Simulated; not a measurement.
Runs of the program on HfTe2. It takes space group P-3m1 (No. 164, trigonal). The conventional cell has a = 3.992 Å, b = 3.992 Å, c = 7.032 Å, α = 90.00°, β = 90.00°, γ = 120.00°. Around Hf (site symmetry -3m) lie 6 Te at 2.89 Å. Te (site symmetry 3m) has 3 Hf at 2.89 Å as nearest neighbours. The cell is a database's computed one.

```csv
task,level,U,cell,cutoff (eV),gap on the mesh (eV),pressure (GPa),largest force (eV/Å)
density of states,PBEsol,-,as given,226,none,-2.0,0.01
density of states,PBEsol+U,Hf d U = 2 eV,as given,226,none,-0.3,(c)
relaxation of cell and atoms,PBEsol,-,relaxed to 30 GPa,-,-,30.0,-
relaxation of cell and atoms,PBEsol,-,relaxed to 10 GPa,-,-,10.0,-
relaxation of cell and atoms,PBEsol,-,relaxed,-,-,0.0,-
density of states,PBEsol+U,Hf d U = 8 eV,as given,226,1.66,(d),0.63
relaxation of cell and atoms,PBEsol,-,relaxed to 20 GPa,-,-,20.0,-
density of states,PBEsol+U,Hf d U = 4 eV,as given,226,(b),(a),0.25
density of states,PBEsol+U,Hf d U = 6 eV,as given,226,0.92,3.7,0.44
relaxation of cell and atoms,PBEsol,-,relaxed to 5 GPa,-,-,5.0,-
```

Alike in all rows: potentials or basis all-electron LAPW, scalar-relativistic; no spin polarisation; k mesh 8 × 8 × 4; smearing fermi-dirac 0.05 eV; basis error allowed 0.002 eV/atom.

Problem. Estimate the missing entries.

Solution. (a) 1.7; (b) 0.32; (c) 0.11; (d) 5.7.

Caveats: this functional lacks dispersion, which binds the layers, so the pressure and a relaxed spacing across them are unreliable; U is the effective U less J, on atomic orbitals that reach past the spheres (some runs); the U is typed as a test and isn't derived for this compound (some runs); spin-orbit coupling is left out, which moves the levels of the heavy elements (some runs); U without spin polarisation on a metal has little footing (some runs).

A k mesh can miss the band edges, and the runs leave out spin-orbit coupling on Hf, Te.

A gap of «none» marks a metal or a gap under the smearing width.

Cost: 10 timed runs behind this (inputs of 3 atoms) needed 27 s to 2.8 min of wall time each (median 89 s), on 2 threads of Intel Xeon at 2.5 GHz (Skylake/Cascade Lake). Launch command: `dft run input.yaml --threads 2 --pin off --max-ram 8192MiB --backend cpu --events-out ev --progress --plain --runs-dir out`. The hosts were shared with other jobs. The program was a development build.
